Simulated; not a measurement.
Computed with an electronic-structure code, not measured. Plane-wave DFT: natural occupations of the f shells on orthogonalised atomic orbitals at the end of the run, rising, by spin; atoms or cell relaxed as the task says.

```
cell
1.0
     0.0000    0.0000   -7.0466
    -8.5001    0.0000    0.0000
     4.2501    7.3613    0.0000
As Eu Zn
8 4 7
Direct
  0.2539 0.3251 0.1705
  0.2638 0.8333 0.1667
  0.2638 0.3333 0.6667
  0.2638 0.8333 0.6667
  0.7409 0.6662 0.3407
  0.7465 0.1667 0.3323
  0.7362 0.6667 0.8333
  0.7344 0.1715 0.8258
  0.0000 0.5000 0.0000
  0.0000 0.0000 0.0000
  0.0000 0.5000 0.5000
  0.0000 0.0000 0.5000
  0.6347 0.8333 0.1667
  0.6347 0.3333 0.6667
  0.6347 0.8333 0.6667
  0.3653 0.6667 0.3333
  0.3653 0.1667 0.3333
  0.3653 0.6667 0.8333
  0.3653 0.1667 0.8333
```

Starting moments (μB): Eu number 1 7.45, Eu number 2 7.45, Eu number 3 7.45, Eu number 4 7.45; others 0.

cell charge: 0 e
spin: collinear
scf start: atoms
lower state search: off
functional: PBE
wave cutoff: 420 eV
k mesh: 3, 3, 3
k shift: 0, 0, 0 mesh steps
gaussian smearing: 0.05 eV
task: relax atoms

Results:

```tsv
shell atom	shell element	shell spin	shell occupation 1 (e)	shell occupation 2 (e)	shell occupation 3 (e)	shell occupation 4 (e)	shell occupation 5 (e)	shell occupation 6 (e)	shell occupation 7 (e)
9	Eu	up	0.92	0.92	0.94	0.98	0.98	0.98	0.99
9	Eu	down	0	0	0	0	0.01	0.01	0.01
10	Eu	up	0.92	0.92	0.94	0.98	0.98	0.98	0.99
10	Eu	down	0	0	0	0	0.01	0.01	0.01
11	Eu	up	0.92	0.92	0.94	0.98	0.98	0.98	0.99
11	Eu	down	0	0	0	0	0.01	0.01	0.01
12	Eu	up	0.9	0.9	0.95	0.98	0.98	0.98	0.99
12	Eu	down	0	0	0	0	0.01	0.01	0.01
```

Caveats: 4f shell without a U, which puts 4f levels too near the Fermi level; occupations loosely converged; open f or d shells may hold a state above the lowest; the supercell is small.

Wall time of the runs: PBE single point (20 atoms), 39 s; PBE cell relaxation (5 atoms), 51 s; PBE relaxation (19 atoms), 9.2 min. They ran on 8 threads of AMD EPYC 7R43 (Zen 3). Launch command: `dft run input.yaml --threads 8 --pin off --max-ram 14336MiB --backend cpu --events-out ev --progress --plain --runs-dir out`. This isn't a like-for-like benchmark. The hosts were shared, and the program was a development build.
